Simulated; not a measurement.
# Calculated quadrupolar parameters for K3LuSi2O7

The cell is a COD entry, taken as it stands.

Space group P6_3/mmc (No. 194); a = 5.7116, c = 13.8883 Å, γ = 120.00°.

```csv
site,Wyckoff,site symmetry,x,y,z
K1,2b,-6m2,0.0000,0.0000,0.2500
K3,4f,3m.,0.3333,0.6667,0.0922
Lu,2a,-3m.,0.0000,0.0000,0.0000
Si,4f,3m.,0.6667,0.3333,0.1317
O13,12k,.m.,0.3596,0.1798,0.0961
O25,2d,-6m2,0.6667,0.3333,0.2500
```

One atom of each set is listed.

All values are calculated (DFT, PBE, plane waves and PAW, scalar-relativistic, 420 eV cutoff, Γ-centred 5×5×2 k-points, Fermi–Dirac smearing 0.02 eV), not measured.

V_zz is the principal component of the electric field gradient with the largest magnitude, η = (V_xx − V_yy)/V_zz and C_Q = eQV_zz/h.

⁴¹K: I = 3/2, Q = 73.40 mb; ¹⁷⁶Lu: I = 7, Q = 4970 mb; ¹⁷O: I = 5/2, Q = -25.58 mb. Q values from Pyykkö, Mol. Phys. 116, 1328 (2018).

```tsv
site	atoms	first shell	V_zz (10²¹ V/m²)	η	C_Q (MHz)
K1	2	9 O at 2.78–3.30 Å	-3.67	0.00	-6.52
K3	4	9 O at 2.86–3.02 Å	4.04	0.00	7.17
Lu	2	6 O at 2.22 Å	-2.45	0.00	-294
Si	4	4 O at 1.60–1.64 Å	2.83	0.00	–
O13	12	1 Si at 1.60 Å, 1 Lu at 2.22 Å, angle 161°; also 4 K at 2.78–3.02 Å	4.18	0.07	-2.59
O25	2	2 Si at 1.64 Å, angle 180°; also 3 K at 3.30 Å	8.58	0.00	-5.31
```

An axis of threefold or higher order runs through K1, K3, Lu, Si and O25, so V_zz lies along it and η is zero. At O13 V_zz points along the line of its two bonds (within 5°).

Si has no stable isotope with a ground-state quadrupole moment in the table, so no C_Q is given.

At this cell the PBE pressure is 6 GPa, so with PBE the cell would grow if it were relaxed. The largest force is 1.5 eV/Å, so the atoms aren't at the calculated equilibrium and relaxing them would move these values. Without spin–orbit coupling the gradients at and beside Lu can be off by some per cent, at some sites by more.

Timing: the run behind this (26 atoms in its input) took 50 s of wall time on one thread of Arm Neoverse V2. Command: `dft run input.yaml --threads 1 --pin off --max-ram 3072MiB --backend cpu --events-out ev --progress --plain --runs-dir out`. The host was shared with other jobs. The program was a development build.
